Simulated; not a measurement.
The following input was run with an electronic-structure code.

```yaml
crystal:
  lattice:
    - [2.910556809, 0.0, 0.0]
    - [0.0, 2.910556809, 0.0]
    - [0.0, 0.0, 2.910556809]
  atoms:
    - { symbol: V, position: [0.5, 0.5, 0.5], spin: 0.3 }
    - { symbol: Ru, position: [0.0, 0.0, 0.0] }
basis:
  ecutwfc: 420
kpoints:
  mp_grid: { grid: [14, 14, 14] }
hamiltonian:
  xc: pbesol
scf:
  occupations: { method: gaussian, width: 0.1 }
output:
  forces: true
  stress: true
  eigenvalues: true
  populations: true
magnetization:
  spin_polarized: true
```

Run as
```bash
dft run input.yaml --threads 1 --pin off --max-ram 2560MiB --backend cpu --events-out ev --progress --plain --runs-dir out
```

Theory: DFT PBEsol, scalar-relativistic, plane waves, PAW.

From the run's log, abridged:

```
Pseudopotentials: kind: paw
Pseudopotential: V, paw, valence charge 13, recommended cutoff 420 eV (normal)
Pseudopotential: Ru, paw, valence charge 16, recommended cutoff 420 eV (normal)
Functional definition: PBEsol
Crystal: 2 atoms, lattice volume = 24.656 Å³
Basis set: ecut = 420 eV, 461 PW (Γ), exchange–correlation on 40×40×40 points (8 copies of the dense FFT grid, shifted against one another)
Bands: 19, of which v1, the nominal top of the filled ones, is band 15 counted from 1 (14 counted from 0)
Symmetry: 48 space group operations
Space group: Pm-3m (ITA 221), of the structure as read, at distance tolerance 2.9e-5 Å
Magnetic group: BNS 221.92 (UNI 1594), of the structure as read, at distance tolerance 2.9e-5 Å
k-points: 120 of 2744
Initial density: superposition of atomic densities (chi_scale 0.1, normalization cell)
Starting moments: Σ|m| = 0.3 μB on 1 of 2 sites
Initial wavefunctions: pseudopotential atomic-orbital guess
Functional: x = pbesol(κ = 0.804, μ = 0.12345679), c = pbesol(β = 0.046)
SCF iter   1: F=—  HF=-8703.555277 eV  |F-HF|=—  |Δ(HF+E_count)|=         —  Δρ=7.44e-2 (↑7.44e-2 ↓6.49e-2) dr2=4.27e0  dr2_m=3.98e-2  M=0.050 μB ∫|m|=0.063 μB  β_m=0.30  ethr=3.10e-3  ⟨swp⟩=5.0  Hψ=18180  notcnv=0
Mixer restart at iter 1: flushing history
SCF iter   2: F=—  HF=-8702.491144 eV  |F-HF|=—  |Δ(HF+E_count)|=    1.06e0  Δρ=4.73e-2 (↑4.73e-2 ↓4.21e-2) dr2=1.78e0  dr2_m=1.68e-2  M=0.063 μB ∫|m|=0.074 μB  β_m=0.55  ethr=3.10e-3  ⟨swp⟩=2.4  Hψ=9021  notcnv=0  defer=84
SCF iter   3: F=—  HF=-8702.135573 eV  |F-HF|=—  |Δ(HF+E_count)|=   3.56e-1  Δρ=1.12e-2 (↑1.12e-2 ↓1.01e-2) dr2=1.17e-1  dr2_m=2.80e-4  M=0.075 μB ∫|m|=0.082 μB  β_m=0.51  ethr=3.10e-3  ⟨swp⟩=2.2  Hψ=8756  notcnv=0  defer=84
SCF iter   4: F=—  HF=-8702.101045 eV  |F-HF|=—  |Δ(HF+E_count)|=   3.45e-2  Δρ=9.24e-3 (↑8.56e-3 ↓9.24e-3) dr2=9.42e-2  dr2_m=5.20e-5  M=0.082 μB ∫|m|=0.089 μB  β_m=0.43  ethr=4.03e-4  ⟨swp⟩=2.8  Hψ=10193  notcnv=0  defer=25
SCF iter   5: F=—  HF=-8702.130198 eV  |F-HF|=—  |Δ(HF+E_count)|=   2.92e-2  Δρ=5.62e-3 (↑4.91e-3 ↓5.62e-3) dr2=3.50e-2  dr2_m=4.97e-5  M=0.076 μB ∫|m|=0.083 μB  β_m=0.71  ethr=3.25e-4  ⟨swp⟩=2.0  Hψ=5848  notcnv=0  defer=25
SCF iter   6: F=—  HF=-8702.143168 eV  |F-HF|=—  |Δ(HF+E_count)|=   1.30e-2  Δρ=1.57e-3 (↑8.97e-4 ↓1.57e-3) dr2=1.80e-3  dr2_m=4.06e-5  M=0.065 μB ∫|m|=0.071 μB  β_m=0.86  ethr=1.21e-4  ⟨swp⟩=2.0  Hψ=6800  notcnv=0  defer=25
SCF iter   7: F=—  HF=-8702.143950 eV  |F-HF|=—  |Δ(HF+E_count)|=   7.82e-4  Δρ=6.00e-4 (↑6.00e-4 ↓5.47e-4) dr2=3.69e-6  dr2_m=7.36e-5  M=0.052 μB ∫|m|=0.057 μB  β_m=0.93  ethr=6.19e-6  ⟨swp⟩=2.1  Hψ=6709  notcnv=0  defer=25
SCF iter   8: F=-8702.143631 eV  HF=-8702.144015 eV  |F-HF|=3.84e-4  |Δ(HF+E_count)|=   6.55e-5  Δρ=7.25e-4 (↑7.25e-4 ↓4.68e-4) dr2=4.57e-4  dr2_m=1.64e-5  M=0.029 μB ∫|m|=0.032 μB  β_m=0.93  ethr=1.27e-8  ⟨swp⟩=2.9  Hψ=9536  notcnv=0  defer=25
SCF iter   9: F=-8702.143860 eV  HF=-8702.143979 eV  |F-HF|=1.18e-4  |Δ(HF+E_count)|=   3.68e-5  Δρ=5.66e-4 (↑5.66e-4 ↓4.00e-4) dr2=1.41e-4  dr2_m=3.01e-5  M=-0.031 μB ∫|m|=0.034 μB  β_m=0.79  ethr=1.27e-8  ⟨swp⟩=3.0  Hψ=9834  notcnv=0  defer=25
SCF iter  10: F=-8702.143942 eV  HF=-8702.143967 eV  |F-HF|=2.48e-5  |Δ(HF+E_count)|=   1.16e-5  Δρ=1.71e-4 (↑1.71e-4 ↓1.30e-4) dr2=3.10e-5  dr2_m=5.04e-7  M=-0.010 μB ∫|m|=0.011 μB  β_m=0.87  ethr=1.27e-8  ⟨swp⟩=2.4  Hψ=8561  notcnv=0  defer=25
   ...
SCF iter  13: F=—  HF=-8702.143183 eV  |F-HF|=—  |Δ(HF+E_count)|=   1.99e-3  Δρ=1.06e-3 (↑1.06e-3 ↓1.04e-3) dr2=8.63e-6  dr2_m=2.47e-4  M=0.225 μB ∫|m|=0.248 μB  β_m=0.91  ethr=3.97e-8  ⟨swp⟩=3.0  Hψ=9657  notcnv=0  defer=75
SCF iter  14: F=—  HF=-8702.143690 eV  |F-HF|=—  |Δ(HF+E_count)|=   5.07e-4  Δρ=5.95e-4 (↑5.95e-4 ↓4.36e-4) dr2=1.01e-5  dr2_m=5.83e-5  M=0.149 μB ∫|m|=0.162 μB  β_m=0.92  ethr=2.98e-8  ⟨swp⟩=2.9  Hψ=9282  notcnv=0  defer=61
SCF iter  15: F=—  HF=-8702.143827 eV  |F-HF|=—  |Δ(HF+E_count)|=   1.37e-4  Δρ=4.31e-4 (↑2.33e-4 ↓4.31e-4) dr2=1.02e-5  dr2_m=2.41e-5  M=0.111 μB ∫|m|=0.120 μB  β_m=0.92  ethr=2.98e-8  ⟨swp⟩=2.4  Hψ=8380  notcnv=0  defer=57
SCF iter  16: F=—  HF=-8702.143938 eV  |F-HF|=—  |Δ(HF+E_count)|=   1.11e-4  Δρ=1.62e-4 (↑1.10e-4 ↓1.62e-4) dr2=2.13e-6  dr2_m=3.69e-6  M=0.051 μB ∫|m|=0.055 μB  β_m=0.96  ethr=2.98e-8  ⟨swp⟩=2.8  Hψ=8768  notcnv=0  defer=56
SCF iter  17: F=—  HF=-8702.143964 eV  |F-HF|=—  |Δ(HF+E_count)|=   2.63e-5  Δρ=4.87e-5 (↑2.82e-5 ↓4.87e-5) dr2=7.42e-7  dr2_m=1.63e-7  M=0.010 μB ∫|m|=0.011 μB  β_m=0.98  ethr=7.34e-9  ⟨swp⟩=3.0  Hψ=9300  notcnv=0  defer=52
SCF iter  18: F=-8702.143965 eV  HF=-8702.143965 eV  |F-HF|=2.32e-9  |Δ(HF+E_count)|=   9.16e-7  Δρ=7.53e-6 (↑4.62e-6 ↓7.53e-6) dr2=3.57e-9  dr2_m=5.96e-9  M=-0.002 μB ∫|m|=0.002 μB  β_m=0.93  ethr=3.45e-10  ⟨swp⟩=2.0  Hψ=15524  notcnv=0
SCF iter  19: F=-8702.143965 eV  HF=-8702.143965 eV  |F-HF|=4.50e-8  |Δ(HF+E_count)|=   4.81e-8  Δρ=6.16e-6 (↑6.16e-6 ↓5.85e-6) dr2=4.80e-8  dr2_m=1.67e-10  M=0.000 μB ∫|m|=0.000 μB  β_m=0.93  ethr=1.23e-11  ⟨swp⟩=1.0  Hψ=14955  notcnv=0
SCF iter  20: F=-8702.143965 eV  HF=-8702.143965 eV  |F-HF|=3.52e-9  |Δ(HF+E_count)|=   5.26e-9  Δρ=2.42e-6 (↑1.67e-6 ↓2.42e-6) dr2=3.99e-9  dr2_m=3.74e-10  M=0.000 μB ∫|m|=0.000 μB  β_m=0.85  ethr=1.23e-11  ⟨swp⟩=1.0  Hψ=13244  notcnv=0
SCF iter  21: F=-8702.143965 eV  HF=-8702.143965 eV  |F-HF|=1.93e-10  |Δ(HF+E_count)|=  9.95e-10  Δρ=8.60e-7 (↑5.73e-7 ↓8.60e-7) dr2=2.33e-10  dr2_m=6.60e-11  M=0.000 μB ∫|m|=0.000 μB  β_m=0.88  ethr=1.23e-11  ⟨swp⟩=1.0  Hψ=11590  notcnv=0
SCF iter  22: F=-8702.143965 eV  HF=-8702.143965 eV  |F-HF|=5.46e-12  |Δ(HF+E_count)|=  2.56e-10  Δρ=1.28e-7 (↑1.28e-7 ↓1.25e-7) dr2=8.17e-12  dr2_m=1.45e-12  M=0.000 μB ∫|m|=0.000 μB  ethr=1.00e-12  ⟨swp⟩=1.0  Hψ=12551  notcnv=0
SCF 2 converged in 22 iterations: F = -8702.143965 eV  dr2 = 8.17e-12
at 1 of the mixer's solves, the last at iteration 7, it left a direction of its history that read negative out of its fit and stepped the other way along it
the search or the solves at the SCF's close seem to have found levels that the self-consistency loop had missed (the run counts 5). By its estimate they hold under 1e-12 electrons; where the run keeps them, the occupations were computed again with them
WARN: the starting moments were not kept: the SCF closed with an absolute magnetisation of 1.0e-5 μB, where they sum to 0.3 μB in size (1 site). That is at most 0.1 of that sum. Measured as dr2_m measures the in/out step, that magnetisation stands 6.5e-11 eV from none, at or under the dr2_threshold of 1.0e-7 eV: it is no larger than a step whose dr2_m would equal this threshold. The system may hold no moment; this SCF shows only that its start led to no more than that. To try another start: raise the starting moments (crystal.atoms[].spin, magnetization.per_species, magnetization.initial_magnetization, or on a non-collinear deck that types none of these the spinor_matrix: blocks that start i ...
SCF converged after 14 iterations
Magnetization: 0.0000 μB (14.5000 up, 14.5000 down)
Absolute magnetization: 0.0000 μB (∫|ρ↑−ρ↓|, with the PAW one-centre terms)
Spin contamination: 0.0000 ħ² per cell (⟨S²⟩ above its minimum at these occupations)
Per-site moments (μB) at R_I (Å): [(8.26453377e-6, 1.03975415), (-8.91825170e-7, 1.03975415)]
Free energy (F): -8702.143965 eV
Harris-Foulkes:  -8702.143965 eV  (|F-HF|=7.28e-12)
Internal energy: -8702.129077 eV  (E = F + TS)
E sigma→0 (E₀):  -8702.136521 eV
Entropy (-TS):   -0.014888 eV (-7.444 meV/atom)
Fermi energy:    22.971863 eV
--- Per-component energies (eV) ---
  E_band       = -148.249280
  E_kinetic    = 856.764659
  E_local      = -2009.344139  (includes V_loc(G=0)·N_el)
  E_nonlocal   = 300.284659
  E_hartree    = 765.381458
  E_xc         = -321.659317
  E_vxc        = -407.143656  (∫ρ·V_xc dr)
  E_paw        = -4485.816616  (= ΣΔE_a)
  E_vpaw       = -419.573850  (= ΣTr[D̂ρ^β])
  E_aug_tail   = 0.000065  (compensation charges beyond the density's cutoff)
  E_ewald      = -3808.142822
  E_core_change = 0.402975  (= ΣΔE_core)
  E_smearing   = -0.014888  (= −TS)
--- Forces (eV/Å), atoms counted from 1 ---
  atom   1  V      0.00000000     0.00000000     0.00000000
  atom   2  Ru     0.00000000     0.00000000     0.00000000
--- Stress (GPa, compression-positive) ---
       19.286044       0.000000       0.000000
        0.000000      19.286044       0.000000
        0.000000       0.000000      19.286044
  P = ⅓ Tr σ = 19.2860 GPa (192.860 kbar)
--- Band table (eV; the first three rows and the last of 240) ---
  k-point 0 ↑: bands = ["-50.3935", "-41.5684", "-20.3511", "-20.3511", "-20.3511", "-15.3949", "-15.3949", "-15.3949", "14.5145", "16.5066", "16.5066", "20.6064", "20.6064", "20.6064", "23.6708", "23.6708", "25.5154", "25.5154", "25.5154"]
  k-point 1 ↑: bands = ["-50.3921", "-41.5678", "-20.3624", "-20.3484", "-20.3484", "-15.4092", "-15.3966", "-15.3966", "14.6345", "16.5653", "16.6027", "20.5900", "20.5900", "20.6504", "23.5584", "23.7116", "25.3032", "25.3032", "25.4477"]
  k-point 2 ↑: bands = ["-50.3885", "-41.5660", "-20.3941", "-20.3408", "-20.3408", "-15.4493", "-15.4013", "-15.4013", "14.9820", "16.7388", "16.8802", "20.5474", "20.5474", "20.7803", "23.2360", "23.8293", "24.7749", "24.7749", "25.2518"]
  k-point 119 ↓: bands = ["-50.3216", "-41.5055", "-20.5340", "-20.5340", "-20.5340", "-15.6396", "-15.6396", "-15.6396", "18.3052", "18.3052", "18.3052", "20.5626", "20.5626", "20.5626", "23.3429", "23.3429", "24.7599", "24.7599", "33.1868"]
--- Löwdin populations: 2 sites ---
  site symbol q [e]    m [muB]
     0      V     12.6581     0.0000
     1     Ru     16.1051     0.0000
  spilling = 0.008166 (of n_electrons = 29.000000)
```

Self-consistency was reached.

It took 20 s on 1 thread of Arm Neoverse V2, on a shared host, peak memory 0.39 GiB.